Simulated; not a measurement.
The system is EuCd2P2.

```
Eu Cd P
1.0
     4.33973    0.00000    0.00000
    -2.16986    3.75832    0.00000
     0.00000    0.00000    7.13262
Eu Cd P
1 2 2
Direct
  0.00000 0.00000 0.00000
  0.33333 0.66667 0.63841
  0.66667 0.33333 0.36159
  0.33333 0.66667 0.24703
  0.66667 0.33333 0.75297
```

The cell is a database's computed one.

- Program: an electronic-structure code
- Task: relaxation of cell and atoms
- Functional: PBEsol
- Potentials or basis: built-in PAW
- Cutoff: 420 eV (not typed: the program's choice for these potentials)
- k mesh: 7 × 7 × 4
- Occupations: fermi-dirac, width 0.05 eV
- Spin: collinear spin, ferromagnetic start
- Starting moments: [7.0, 0.0, 0.0, 0.0, 0.0] μB

At the start: volume 23.27 Å³/atom.

Where does the relaxation end?

It ends after 5 steps and the volume is 22.01 Å³/atom (-5.4 %); space group P-3m1 (No. 164, to 0.05 Å); moment 6.99 μB per cell.

The path:
```tsv
step	energy change (eV)	largest force (eV/Å)	volume (Å³)
1	0.0000	0.0643	116.33
2	-0.0577	0.1007	107.86
3	-0.0676	0.0230	110.30
4	-0.0679	0.0065	110.07
5	-0.0660	0.0066	110.07
```

Final structure:
```cif
data_structure
_symmetry_space_group_name_H-M 'P 1'
_symmetry_Int_Tables_number 1
_cell_length_a 4.2855
_cell_length_b 4.2855
_cell_length_c 6.9206
_cell_angle_alpha 90.000
_cell_angle_beta 90.000
_cell_angle_gamma 120.000
_cell_volume 110.07
loop_
_atom_site_label
_atom_site_type_symbol
_atom_site_fract_x
_atom_site_fract_y
_atom_site_fract_z
_atom_site_occupancy
Eu1 Eu 0.00000 0.00000 0.00000 1
Cd1 Cd 0.33333 0.66667 0.63951 1
Cd2 Cd 0.66667 0.33333 0.36049 1
P1 P 0.33333 0.66667 0.24143 1
P2 P 0.66667 0.33333 0.75857 1
```

Caveat: the plane-wave basis is chosen anew once the cell has moved, so the energies of steps on either side of that aren't comparable; a cell with one magnetic atom can't hold antiferromagnetic order, which such compounds often take; without U or exact exchange the f levels are misplaced, which can close gaps and shift moments and volumes; the PAW data sets come from PBE, with cores solved anew for the run's functional, which leaves a small shift of forces and pressure.

The PBEsol cell relaxation behind this (5 atoms in its input) took 70 s (wall time) on 2 threads of Arm Neoverse V2, with a peak memory of 0.56 GiB. Launch command: `dft run input.yaml --threads 2 --pin off --max-ram 5632MiB --backend cpu --events-out ev --progress --plain --runs-dir out`. The host was shared, and the program was a development build.
